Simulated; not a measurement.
A sublattice moved along a line in ZrO2

Theory: DFT r2SCAN, scalar-relativistic, plane waves, PAW. Cutoff 500 eV, Γ-centred 8×8×8 k-points, Gaussian smearing of 0.05 eV. No spin polarisation. Energies are free energies at this smearing, counted from the undisturbed cell; pressure is positive in compression.

Zero of the scan (as given, not relaxed at this level; it stands at 3.0 GPa; this fluorite-type form isn't the usual structure):

```yaml
crystal:
  lattice:
    - [0.00000, 2.53500, 2.53500]
    - [2.53500, 0.00000, 2.53500]
    - [2.53500, 2.53500, 0.00000]
  atoms:
    - { symbol: Zr, position: [0.00000, 0.00000, 0.00000] }
    - { symbol: O, position: [0.25000, 0.25000, 0.25000] }
    - { symbol: O, position: [0.75000, 0.75000, 0.75000] }
```

Every Zr atom is moved by x along the Cartesian unit vector (0.707, 0.707, 0.000); the cell and all other atoms stay fixed.

```tsv
x (Å)	ΔE (meV/cell)	force along x on the moved atoms (eV/Å)	pressure (GPa)	gap on the mesh (eV)
-0.1000	29.7	0.62	4.1	3.95
-0.0500	?	?	3.3	3.93
0.0000	0.0	0.00	3.0	3.92
0.0125	0.4	-0.07	3.0	3.92
0.0250	1.8	-0.14	3.1	3.92
0.0375	?	?	3.2	3.92
0.0625	11.3	-0.37	3.4	3.93
0.0750	16.4	-0.45	3.6	3.94
0.0875	22.5	-0.53	3.9	3.94
```

By symmetry 0.1000 repeats -0.1000, -0.0750 repeats 0.0750, 0.0500 repeats -0.0500, -0.0250 repeats 0.0250 in energy; the slope of the energy along the path changes sign there.

Q: Give the withheld values.

A: ΔE (meV/cell) at x (Å) = -0.0500: 7.2; force along x on the moved atoms (eV/Å) at x (Å) = -0.0500: 0.29; ΔE (meV/cell) at x (Å) = 0.0375: 4.0; force along x on the moved atoms (eV/Å) at x (Å) = 0.0375: -0.22.

Run times: 9 of the runs behind this (r2SCAN single point; inputs of 3 atoms) needed 6.6 to 9.6 s of wall time each (median 8 s), on one thread of Intel Xeon at 2.5 GHz (Skylake/Cascade Lake) or Intel Xeon at 2.7 GHz. Launch command: `dft run input.yaml --threads 1 --pin off --max-ram 2560MiB --backend cpu --events-out ev --progress --plain --runs-dir out`. The hosts were shared, and the program was a development build.
